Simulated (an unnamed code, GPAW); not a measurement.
## A script for BeBr2 (GLLB-SC)

These are simulated results from GPAW 26.7.0, not measurements. The cell began as a measured structure and was relaxed with r2SCAN+rVV10 in plane waves (unnamed code). All runs are without spin polarisation.

Space group Ibam (No. 72), orthorhombic; conventional cell a = 5.487 Å, b = 10.364 Å, c = 5.521 Å, 26.17 Å³ an atom. Around Be lie 4 Br at 2.19 Å; around Br lie 2 Be at 2.19 Å.

GLLB-SC is a model potential. Its fundamental gap is the Kohn-Sham gap plus a derivative discontinuity, which the script evaluates at the band edges among the listed k points. Its total energy isn't variational and serves nothing here.

The script, run.py:

```python
import json
from ase import Atoms
from gpaw import GPAW, PW, FermiDirac

atoms = Atoms(['Be', 'Be', 'Br', 'Br', 'Br', 'Br'],
              cell=[[-2.7435636, 5.18207685, 2.76069423], [2.7435636, -5.18207685, 2.76069423], [2.7435636, 5.18207685, -2.76069423]],
              scaled_positions=[[0.25, 0.25, 0.0], [0.75, 0.75, 0.0], [0.116045217, 0.218788553, 0.33483377], [0.883954783, 0.781211447, 0.66516623], [0.383954783, 0.718788553, 0.102743336], [0.616045217, 0.281211447, 0.897256664]],
              pbc=True)
calc = GPAW(mode=PW(400), xc='GLLBSC', kpts={'size': (4, 4, 4), 'gamma': True},
            occupations=FermiDirac(0.02), maxiter=100, legacy_gpaw=True, txt='gpaw.txt')
atoms.calc = calc
res = {'energy': atoms.get_potential_energy(force_consistent=True)}
res['electrons'] = calc.get_number_of_electrons()
res['k'] = calc.get_ibz_k_points().tolist()
res['levels'] = [calc.get_eigenvalues(kpt=i).tolist() for i in range(len(res['k']))]
points = [[0.0, 0.0, 0.0], [0.5, -0.5, 0.5], [0.320075, -0.320075, 0.679925], [-0.320075, 0.320075, 0.320075], [0.320953, 0.320953, -0.320953], [0.679047, -0.320953, 0.320953], [0.0, 0.5, 0.0], [0.25, 0.25, 0.25], [0.5, 0.0, 0.0], [0.270833, -0.270833, -0.270833]]
bands = calc.fixed_density(kpts=points, symmetry='off', nbands=round(res['electrons']) // 2 + 6, convergence={'bands': -2}, txt='bands.txt')
res['points'] = [bands.get_eigenvalues(kpt=i).tolist() for i in range(len(points))]
homo, lumo = bands.get_homo_lumo()
potential = calc.hamiltonian.xc.response.calculate_discontinuity_potential(homo, lumo)
res['discontinuity'] = bands.hamiltonian.xc.response.calculate_discontinuity(potential)
json.dump(res, open('results.json', 'w'))
print('free energy (eV):', round(res['energy'], 5))
```

Command: `python run.py`.

The log gpaw.txt, trimmed of paths, versions and times, then the last line on the terminal. An iter line gives the energy in eV and the logarithms of the changes of orbitals (plane waves alone) and density (c: converged):

```
___ ___ ___ _ _ _
 |   |   |_  | | | |

 | | | | | . | | | |

 |__ |  _|___|_____|  26.7.0
 |___|_|

Input parameters:
  kpts: {gamma: True,
         size: (4, 4, 4)}
  maxiter: 100
  mode: {ecut: 400.0,
         name: pw}
  occupations: {fixmagmom: False,
                name: fermi-dirac,
                width: 0.02}
  xc: GLLBSC

System changes: positions, numbers, cell, pbc, initial_charges, initial_magmoms

Initialize ...

species:
  Be:
    name:    Beryllium
    Z:       4.0
    valence: 2
    core:    2
    charge:  0.0  # [|e|]
    compensation charges:
      type: gauss
      rc: 0.25  # [Å]
      lmax: 2
    cutoffs:
      filter: 1.42  # [Å]
      core: 1.84  # [Å]
    projectors
    | kind |    occ | energy [eV] | rcut [Å] |

    |------|--------|-------------|----------|

    |   2s |  2.000 |      -8.330 |    0.794 |

    |   2p |  0.000 |      -4.422 |    0.794 |

    |    s |        |      18.882 |    0.794 |

    Using partial waves for Be as LCAO basis

  Br:
    name:    Bromine
    Z:       35.0
    valence: 7
    core:    28
    charge:  0.0  # [|e|]
    compensation charges:
      type: gauss
      rc: 0.35  # [Å]
      lmax: 2
    cutoffs:
      filter: 1.98  # [Å]
      core: 2.38  # [Å]
    projectors
    | kind |    occ | energy [eV] | rcut [Å] |

    |------|--------|-------------|----------|

    |   4s |  2.000 |     -23.401 |    1.111 |

    |   4p |  5.000 |     -11.410 |    1.111 |

    |    s |        |       3.810 |    1.111 |

    |    p |        |      15.801 |    1.111 |

    |    d |        |       0.000 |    1.111 |

    Using partial waves for Br as LCAO basis

Reference energy: -284209.698427  # eV

Spin-paired calculation

Convergence criteria:
 Maximum [total energy] change in last 3 cyles: 0.0005 eV / valence electron
 Maximum integral of absolute [dens]ity change: 0.0001 electrons / valence electron
 Maximum integral of absolute [eigenst]ate change: 4e-08 eV^2 / valence electron
 Maximum number of scf [iter]ations: 100
 (Square brackets indicate name in SCF output, whereas a 'c' in
 the SCF output indicates the quantity has converged.)

Symmetries present (total): 4

  ( 1  0  0)  ( 0  1  0)  ( 0 -1  0)  (-1  0  0)
  ( 0  1  0)  ( 1  0  0)  (-1  0  0)  ( 0 -1  0)
  ( 0  0  1)  (-1 -1 -1)  ( 1  1  1)  ( 0  0 -1)

64 k-points: 4 x 4 x 4 Monkhorst-Pack grid + [1/8,1/8,1/8]
24 k-points in the irreducible part of the Brillouin zone
       k-points in crystal coordinates                weights
   0:     0.00000000    0.00000000    0.00000000          1/64
   1:     0.00000000    0.00000000    0.25000000          2/64
   2:     0.00000000    0.00000000    0.50000000          1/64
   3:     0.25000000   -0.25000000   -0.25000000          2/64
   4:     0.25000000   -0.25000000    0.00000000          2/64
   5:     0.25000000   -0.25000000    0.25000000          2/64
   6:     0.25000000   -0.25000000    0.50000000          2/64
   7:     0.25000000    0.00000000   -0.25000000          4/64
   8:     0.25000000    0.00000000    0.00000000          4/64
   9:     0.25000000    0.00000000    0.25000000          4/64
          ...
  23:     0.50000000    0.50000000    0.50000000          1/64

Wave functions: Plane wave expansion
  Cutoff energy: 400.000 eV
  Number of coefficients (min, max): 2794, 2873
  Pulay-stress correction: 0.000000 eV/Ang^3 (de/decut=0.000000)
  Using FFTW library
  ScaLapack parameters: grid=1x1, blocksize=None
  Wavefunction extrapolation:
    Improved wavefunction reuse through dual PAW basis

Occupation numbers: Fermi-Dirac:
  width: 0.0200  # eV

Eigensolver
   Davidson(niter=2)

Densities:
  Coarse grid: 30*30*30 grid
  Fine grid: 60*60*60 grid
  Total Charge: 0.000000

Density mixing:
  Method: separate
  Backend: msr1
  Linear mixing parameter: 0.05
  old densities: 10
  Width of damping distribution: 1.1
  Damping of long wavelength oscillations: 20

Hamiltonian:
  XC and Coulomb potentials evaluated on a 60*60*60 grid
  Using the GLLBSC Exchange-Correlation functional
  External potential:
    NoExternalPotential

XC parameters: GLLBSC functional being used consists of
  -----------------------------------------------------------------------
  | Weight | Module     | Description                                   |

  -----------------------------------------------------------------------
  |  1.000 | SCREENING  | GGA_X_PBE_SOL with 2 nearest neighbor stencil |

  |  1.000 | RESPONSE   | eps=0.0500 eV                                 |

  |  1.000 | XC         | GGA_C_PBE_SOL with 2 nearest neighbor stencil |

  -----------------------------------------------------------------------

Total number of cores used: 1

Number of atoms: 6
Number of atomic orbitals: 24
Number of bands in calculation: 24
Number of valence electrons: 32
Bands to converge: occupied

... initialized

Initializing position-dependent things.

Density initialized from atomic densities
Creating initial wave functions:
  24 bands from LCAO basis set
Positions:
   0 Be     0.000000    0.000000    1.380347    ( 0.0000,  0.0000,  0.0000)
   1 Be     0.000000    0.000000    4.141041    ( 0.0000,  0.0000,  0.0000)
   2 Br     1.200521    1.202710    0.000000    ( 0.0000,  0.0000,  0.0000)
   3 Br     1.543043    3.979366    2.760694    ( 0.0000,  0.0000,  0.0000)
   4 Br     1.200521   -1.202710    2.760694    ( 0.0000,  0.0000,  0.0000)
   5 Br     1.543043    6.384787    0.000000    ( 0.0000,  0.0000,  0.0000)

Unit cell:
           periodic     x           y           z      points  spacing
  1. axis:    yes   -2.743564    5.182077    2.760694    30     0.1624
  2. axis:    yes    2.743564   -5.182077    2.760694    30     0.1297
  3. axis:    yes    2.743564    5.182077   -2.760694    30     0.1616

  Lengths:   6.480933   6.480933   6.480933
  Angles:  129.910185  73.818431 129.575629

Effective grid spacing dv^(1/3) = 0.1798

iter:   1   -20.275508
iter:   2   -22.000661   -1.31  -1.23
iter:   3   -21.334539   -1.25  -1.07
iter:   4   -21.133904   -1.60  -1.04
iter:   5   -21.444898   -1.58  -1.38
iter:   6   -21.254673   -3.14  -1.30
iter:   7   -21.164046   -3.40  -1.23
iter:   8   -21.088307   -2.74  -1.19
iter:   9   -21.073514   -3.67  -1.39
iter:  10   -21.050816   -2.76  -1.45
iter:  11   -21.139473   -3.07  -1.90
iter:  12   -21.110194   -4.33  -2.65
iter:  13   -21.105916   -5.08  -2.57
iter:  14   -21.114033c  -5.49  -3.00
iter:  15   -21.115056c  -6.52  -4.22c
iter:  16   -21.114098c  -7.93c -4.07c

Converged after 16 iterations.

Energy contributions relative to reference atoms: (reference = -284209.698427)

Kinetic:       +102.169696
Potential:      -96.222918
External:        +0.000000
XC:             -27.513944
Entropy (-ST):   -0.000000
Local:           +0.453068
SIC:             +0.000000
--------------------------
Free energy:    -21.114098
Extrapolated:   -21.114098

GLLBSC response reference energy: -1.69212 eV (from HOMO)

Showing only first 2 kpts
 Kpt  Band  Eigenvalues  Occupancy
  0    14     -1.78812    2.00000
  0    15     -1.77548    2.00000
  0    16      4.32882    0.00000
  0    17      4.41614    0.00000

  1    14     -2.03263    2.00000
  1    15     -1.78244    2.00000
  1    16      4.95134    0.00000
  1    17      5.25036    0.00000

Fermi level: -0.61281

Gap: 6.021 eV
Transition (v -> c):
  (s=0, k=3, n=15, [0.25, -0.25, -0.25]) -> (s=0, k=0, n=16, [0.00, 0.00, 0.00])
Direct/indirect transitions are different
Direct gap: 6.104 eV
Transition at: (s=0, k=0, n=15, [0.00, 0.00, 0.00])

free energy (eV): -21.1141
```

The gap in the log is over the mesh alone; results.json adds the listed points. GLLB-SC gives a gap of 8.67 eV (6.015 eV Kohn-Sham over the listed points plus 2.652 eV discontinuity). On the same cell, plane-wave PBE (unnamed code, 6×6×6 k points and the special points) gives a gap of 5.34 eV and r2SCAN a gap of 5.91 eV; on shared hosts these took about 11 and 24 core-seconds on the 6-atom cell. Semilocal gaps usually lie below measured ones.

Spin-orbit coupling is left out.
